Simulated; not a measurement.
# Te3As2 (Kalgoorlieite) under changes of volume

One of the cells (28.453 Å³/atom); the others are scaled copies at fixed shape and fractional positions:

```
Te As
1.0
     7.17865   -2.00995    0.00000
     7.17865    2.00995    0.00000
    -0.88117    0.00000    9.85970
Te As
6 4
Direct
  0.62560 0.62560 0.96450
  0.37440 0.37440 0.03550
  0.22230 0.22230 0.66100
  0.77770 0.77770 0.33900
  0.97110 0.97110 0.71320
  0.02890 0.02890 0.28680
  0.38670 0.38670 0.55940
  0.61330 0.61330 0.44060
  0.79740 0.79740 0.85920
  0.20260 0.20260 0.14080
```

* Program: an electronic-structure code
* Functional: PBEsol
* Potentials or basis: built-in PAW
* Cutoff: 420 eV (not typed: the program's choice for these potentials)
* k mesh: 7 × 7 × 3
* Occupations: fermi-dirac, width 0.05 eV
* Spin: no spin polarisation

| volume (Å³/atom) | energy over the lowest point (meV/atom) | pressure (GPa) | gap on the mesh (eV) | largest force (eV/Å) |
| --- | --- | --- | --- | --- |
| 26.745 | ? | ? | ? | ? |
| 27.314 | 3.75 | 1.7 | 0.38 | 0.452 |
| 27.884 | 0.00 | 0.4 | 0.41 | 0.297 |
| 28.453 | 0.64 | -0.8 | 0.43 | 0.158 |
| 29.022 | 5.23 | -1.8 | 0.45 | 0.187 |
| 29.591 | 13.35 | -2.7 | 0.46 | 0.316 |
| 30.160 | 24.64 | -3.6 | 0.47 | 0.442 |

Question: What does the run at 26.745 Å³/atom give?

Answer: Energy over the lowest point 12.41 meV/atom; pressure 3.2 GPa; gap on the mesh 0.36 eV; largest force 0.620 eV/Å.

Worked out: A Birch-Murnaghan fit of order 3 (a polynomial in V^(-2/3)) to the other rows has its minimum at 28.08 Å³/atom with B0 = V·E''(V) = 59 GPa and B' = 4.4 at fixed shape and positions, which overstates the stiffness. It gives 12.40 meV/atom at 26.745 Å³/atom, against the run's 12.41, and -dE/dV = 3.2 GPa, against 3.2. A parabola through the other rows of the gap, of slope 1.73 eV per unit of ln V there, extrapolates to 0.35 eV, against the run's 0.36.

Energies are extrapolated to zero smearing.

Caveats: odd divisions of the mesh miss points on the zone boundary, where band edges often lie, so the gap on the mesh can be too wide; spin-orbit coupling is left out, which moves the levels of the heavy elements; the PAW data sets come from PBE, with cores solved anew for the run's functional, which leaves a small shift of forces and pressure.

A mesh can miss the band edges.

Time and hardware: 7 timed runs behind this (PBEsol single point; inputs of 10 atoms) needed 13 to 21 s of wall time each (median 15 s), on 4 threads of Arm Neoverse V2. Launch command: `dft run input.yaml --threads 4 --pin off --max-ram 11264MiB --backend cpu --events-out ev --progress --plain --runs-dir out`. The hosts were shared, so the times are rough. The program was a development build.
